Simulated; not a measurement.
# CaPb₃: what symmetry allows forces and stress to be

```
CELL_PARAMETERS angstrom
4.92675 0.00000 0.03605
0.00000 4.85432 0.00000
0.03605 0.00000 4.92861
ATOMIC_POSITIONS crystal
Ca 0.00823 0.00000 0.01570
Pb 0.98182 0.50000 0.50208
Pb 0.51743 0.00000 0.50699
Pb 0.49252 0.50000 0.97522
```

Computed with DFT PBEsol, scalar-relativistic, plane waves, PAW.

Plane waves to 420 eV, a k mesh through Γ of 8×8×8 on the computed 4-atom cell and Gaussian smearing (0.10 eV); no spin polarisation.

This distorted cell has space group Pm, with 2 operations.

Problem. Without a calculation: in which directions can each atom feel a force?

Solution. A force must be left unchanged by every operation that keeps its atom in place, so it lies in the space that those operations leave fixed. Atoms that the group maps onto each other feel forces of one size.
```json
{"atom": "Ca1", "site symmetry": "m", "operations at the site": "2", "equivalent to atom": "1", "allowed force (Cartesian)": "in the plane normal to (0.00, 1.00, 0.00)"}
{"atom": "Pb2", "site symmetry": "m", "operations at the site": "2", "equivalent to atom": "2", "allowed force (Cartesian)": "in the plane normal to (0.00, 1.00, 0.00)"}
{"atom": "Pb3", "site symmetry": "m", "operations at the site": "2", "equivalent to atom": "3", "allowed force (Cartesian)": "in the plane normal to (0.00, 1.00, 0.00)"}
{"atom": "Pb4", "site symmetry": "m", "operations at the site": "2", "equivalent to atom": "4", "allowed force (Cartesian)": "in the plane normal to (0.00, 1.00, 0.00)"}
```

That leaves 8 independent force components of 12, tied by 2 conditions that the forces sum to zero, so 6 remain. A relaxation in this cell that keeps the symmetry moves the atoms in these directions alone.

Problem. And the stress tensor?

Solution. It must be invariant under the point group, which leaves 4 independent components: yz, xy vanish.

Problem. Do the computed values obey this?

Solution. Yes. Forces (eV/Å):
```
Ca1 -0.010  0.000 -0.119
Pb2  0.101  0.000  0.039
Pb3 -0.173  0.000 -0.023
Pb4  0.082  0.000  0.103
```

Stress (GPa, compression positive, xx yy zz yz xz xy): -0.88 -0.38 -0.88 0.00 -0.40 0.00. The program imposes the same operations on density, forces and stress, so this confirms the analysis and is no independent test of the calculation.

Spin–orbit coupling is left out, which can shift energies with elements as heavy as these.

Timing: the PBEsol single point behind this (4 atoms in its input) took 33 s of wall time on one thread (processor not recorded). Command: `dft run input.yaml --threads 1 --pin off --max-ram 1331MiB --backend cpu --events-out ev --progress --plain --runs-dir out`. The program was a development build.
